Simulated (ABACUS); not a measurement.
Crystal: CuI (Marshite).

```
I Cu
1.0
     0.00000    3.03150    3.03150
     3.03150    0.00000    3.03150
     3.03150    3.03150    0.00000
I Cu
1 1
Direct
  0.00000 0.00000 0.00000
  0.75000 0.75000 0.75000
```

Base run:

- Program: ABACUS 3.10.1
- Functional: SOGGA
- Potentials or basis: PseudoDojo NC SR 0.4.1 PBE standard
- Cutoff: 1252 eV
- Density cutoff: 5007 eV
- Basis: plane waves
- k mesh: 6 × 6 × 6
- Occupations: fermi-dirac, width 0.05 eV
- Spin: no spin polarisation

Its results: band gap on the k mesh 0.95 eV, direct.

Q: The run is repeated on the same cell with these changes: functional from SOGGA to rPW86PBE. What comes out?

A: Band gap on the k mesh 1.05 eV, direct.

Caveats: spin-orbit coupling is left out, which moves the levels of the heavy elements.

A k mesh can miss the band edges.

Not every run made on this cell is shown here.

Wall-clock times with 2 atoms in the input: rPW86PBE band structure, 9.7 s; SOGGA band structure, 10 s. They ran on 4 MPI ranks of Intel Xeon Platinum 8488C (Sapphire Rapids). Each time covers all that its run computed. The hosts were shared, so the times are rough.
